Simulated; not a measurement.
## Rh: the change of energy above lowest point and pressure with volume scale

Results calculated with an electronic-structure code, not measured. Free energy against uniform scaling of the volume at fixed shape and fractions; periodic cell, basis, potentials, k mesh and filling as listed.

The cell before it is scaled or strained (space group P6_3/mmc, No. 194):
```
Rh
1.0
      2.7310     0.0000     0.0000
     -1.3655     2.3651     0.0000
      0.0000     0.0000     4.4285
Rh
2
Direct
  0.66667 0.33333 0.75000
  0.33333 0.66667 0.25000
```

Settings of every row: functional PBE; dispersion none; potentials PAW; wave cutoff 510 eV; density cutoff 2040 eV; k mesh 10x10x5; k shift 0x0x0; occupations fermi dirac; smearing width 0.1 eV; spin none.

Limits: coarse k mesh, up to 40 meV an atom off; the cell comes from a prototype or a list of computed structures and needn't be the stable phase.

| row | volume scale | V (Å³/atom) | energy above lowest point (meV/atom) | pressure (GPa) |
| --- | --- | --- | --- | --- |
| 1 | 0.88 | 12.586 | 166.3 | 39.21 |
| 2 | 0.92 | 13.158 | 59.1 | 21.55 |
| 3 | 0.96 | 13.73 | 7.8 | 7.77 |
| 4 | 1 | 14.302 | 0 | -2.96 |
| 5 | 1.04 | 14.874 | ? | ? |
| 6 | 1.08 | 15.446 | 78.4 | -17.73 |
| 7 | 1.12 | 16.018 | 150.9 | -22.67 |

Question: what energy above lowest point and pressure should row 5 give?

Worked fit of energy above lowest point. Take u = (V_r/V)^(2/3) − 1 with V_r = 14.016 Å³ an atom, which is twice the finite (Eulerian) strain; such expansions in the strain, on which the Birch-Murnaghan equation of state is built, carry the rest volume and the bulk modulus. The shown rows have u = 0.07438, 0.04301, 0.01384, -0.01338, -0.06271, -0.08516. Least squares give energy above lowest point = −0.85 + 270.6 × u + 25425 × u² + 15487 × u³ meV/atom; a parabola predicts inner rows, each left out in turn, worse (root mean square 2.3 against 0.098 meV/atom). The rows lie off it by 0.0, 0.0, 0.0, 0.0, 0.1, 0.0. Its lowest point lies at u = -0.0053, or V = 14.13 Å³ an atom, and the curvature there gives the bulk modulus at fixed shape and fractions, B = (4/9)(1 + u)² E″(u)/V = 251 GPa. Letting shape and atoms relax would as a rule lower it, by much in layered, chain or molecular crystals. The withheld row has u = -0.03884, so the fit gives −0.85 + 270.6 × (-0.03884) + 25425 × (-0.03884)² + 15487 × (-0.03884)³ = 26.1 meV/atom.

The calculation gave 26.1 meV/atom. The fit meets it to the printed digit.

Worked fit of pressure. Take u = (V_r/V)^(2/3) − 1 with V_r = 14.016 Å³ an atom, which is twice the finite (Eulerian) strain; such expansions in the strain, on which the Birch-Murnaghan equation of state is built, carry the rest volume and the bulk modulus. The shown rows have u = 0.07438, 0.04301, 0.01384, -0.01338, -0.06271, -0.08516. Least squares give pressure = 2.07 + 393.45 × u + 1323.4 × u² + 1346 × u³ GPa; a parabola predicts inner rows, each left out in turn, worse (root mean square 0.2 against 0.0036 GPa). All shown rows lie on it to the printed digit. The pressure vanishes at u = -0.0054, or V = 14.13 Å³ an atom, and there the bulk modulus at fixed shape and fractions is B = −V dP/dV = (2/3)(1 + u) dP/du = 252 GPa. Letting shape and atoms relax would as a rule lower it, by much in layered, chain or molecular crystals. The withheld row has u = -0.03884, so the fit gives 2.07 + 393.45 × (-0.03884) + 1323.4 × (-0.03884)² + 1346 × (-0.03884)³ = -11.29 GPa.

The calculation gave -11.29 GPa. The fit meets it to the printed digit.

Cost: 7 timed runs behind this (inputs of 2 atoms) took 1.2 to 1.4 s of wall time each (median 1.2 s), on one thread (processor not recorded). The program was a development build.
